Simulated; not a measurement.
# Band structure of SrCu₄As₂

```xyz
7
Lattice="2.1015 1.2133 7.8173 -2.1015 1.2133 7.8173 0.0000 -2.4266 7.8173" Properties=species:S:1:pos:R:3 pbc="T T T"
Sr    0.0000    0.0000    0.0000
Cu    0.0000    0.0000    3.3630
Cu    0.0000    0.0000   20.0890
Cu    0.0000    0.0000   10.2837
Cu    0.0000    0.0000   13.1683
As    0.0000    0.0000    5.8020
As    0.0000    0.0000   17.6500
```

Atom numbers follow the list: Sr1, Cu2, Cu3, Cu4, Cu5, As6, As7.

The cell is COD entry 1521016, as deposited and not checked against the literature; nothing was relaxed.

Computed with DFT, PBE, all-electron LAPW, scalar-relativistic.

Settings: a Γ-centred 9×9×9 k mesh, Fermi–Dirac smearing of 0.05 eV, basis error target 1 meV/atom, no spin polarisation.

Points in fractions of the reciprocal vectors of this cell: Γ (0, 0, 0), T (0.5, 0.5, 0.5), H2 (0.817, 0.183, 0.5), H0 (0.5, -0.183, 0.183), L (0.5, 0, 0), S0 (0.341, -0.341, 0), S2 (0.659, 0, 0.341), F (0.5, 0, 0.5). The path joins them by straight lines in the order Γ–T–H2–H0–L–Γ–S0–S2–F; legs that retrace an earlier one aren't tabulated. Energies are in eV from the Fermi level.

Problem. List the levels at T between -5 and 5 eV.

Solution. -4.86, -4.80 (×2), -4.50 (×2), -3.81 (×2), -3.62 (×2), -3.41, -3.12, -2.91 (×2), -2.77, -2.70 (×2), -2.42 (×2), -2.37 (×2), -1.52, -0.07 (×2), 0.39 (×2), 0.51, 0.87, 2.68 (×2), 3.05, 3.43, 3.62 (×2), 4.06 (×2).

Problem. List the levels at L between -5 and 5 eV.

Solution. -4.88, -4.42, -4.20, -4.03, -3.82, -3.58, -3.55, -3.50, -3.43, -3.37, -3.26, -2.96, -2.77, -2.75, -2.74, -2.61, -2.49, -2.47, -2.43, -2.34, -2.27, -2.20, -1.83, -0.51, 0.78, 1.50, 1.89, 2.56, 3.59, 3.68, 4.71.

Problem. List the levels at S2 between -5 and 5 eV.

Solution. -4.11, -3.98, -3.81, -3.75, -3.70, -3.47, -3.45, -3.42, -3.36 (×2), -2.82, -2.74, -2.65, -2.64, -2.59 (×2), -2.53, -2.26, -2.17, -1.93, -1.41, -1.34, 0.02, 2.65, 2.69, 3.81, 3.96, 4.37.

Problem. What is the band gap?

Solution. none: bands cross the Fermi level, a metal.

Run time: the run behind this (7 atoms in its input) took 4.4 min (wall time) on 4 threads (processor not recorded). The program was a development build.
